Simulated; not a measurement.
AlAs: deformation potentials from a series

```
CELL_PARAMETERS angstrom
0.00000 2.83040 2.83040
2.83040 0.00000 2.83040
2.83040 2.83040 0.00000
ATOMIC_POSITIONS crystal
Al 0.00000 0.00000 0.00000
As 0.75000 0.75000 0.75000
```

Atoms are numbered in the order listed.

Conventional cell: a = 5.661 Å, b = 5.661 Å, c = 5.661 Å, α = 90.00°, β = 90.00°, γ = 90.00°. Al (atom 1) is surrounded by 4 As at 2.45 Å. As (atom 2) has 4 Al at 2.45 Å as nearest neighbours.

The cell is COD entry 1540257, as deposited and not checked against the literature; nothing was relaxed.

The calculation used DFT, PBE, all-electron LAPW, scalar-relativistic.

Settings: a Γ-centred 10×10×10 k mesh, Fermi–Dirac smearing of 0.05 eV, basis error target 0.5 meV/atom, no spin polarisation.

The strain is applied along the Cartesian axes of the cell as listed (the other components stay zero). Fractional coordinates are held (clamped ions).

Only quantities that a quadratic follows smoothly over the whole series are listed; rougher ones are left out.

| εxx = εyy | direct gap at Γ, from the mean of the top three filled levels (eV) | singlet less doublet of the top filled triplet at Γ (eV) |
| --- | --- | --- |
| -0.0300 | 2.535 | -0.162 |
| -0.0200 | 2.373 | -0.104 |
| 0.0000 | 2.053 | 0.000 |
| 0.0100 | 1.896 | 0.048 |
| 0.0200 | 1.741 | 0.092 |
| 0.0300 | 1.587 | 0.134 |

**Question.** Fit the series and give the slopes at zero strain.

**Answer.** Least-squares fits y = p0 + p1 x + p2 x² to the rows give direct gap at Γ, from the mean of the top three filled levels (eV): p1 = -15.8, p2 = 8.8; singlet less doublet of the top filled triplet at Γ (eV): p1 = 4.92, p2 = -16. Without spin–orbit coupling the singlet lies 3b(εzz − εxx) above the doublet in the usual convention, so the shear deformation potential is b = -1.64 eV.

**Question.** One run, at εxx = εyy = -0.0100, is withheld. Predict its row.

**Answer.** The fits give 2.212, -0.051; the run gave 2.212, -0.051.

Run times: 7 timed runs behind this (inputs of 2 atoms) needed 16 to 47 s of wall time each (median 28 s), on one thread of Arm Neoverse V1 or Intel Xeon Platinum 8488C (Sapphire Rapids), where recorded. Launch command of the longest: `dft run input.yaml --threads 1 --pin off --max-ram 3072MiB --backend cpu --events-out ev --progress --plain --runs-dir out`. Some hosts were shared, and the program was a development build.
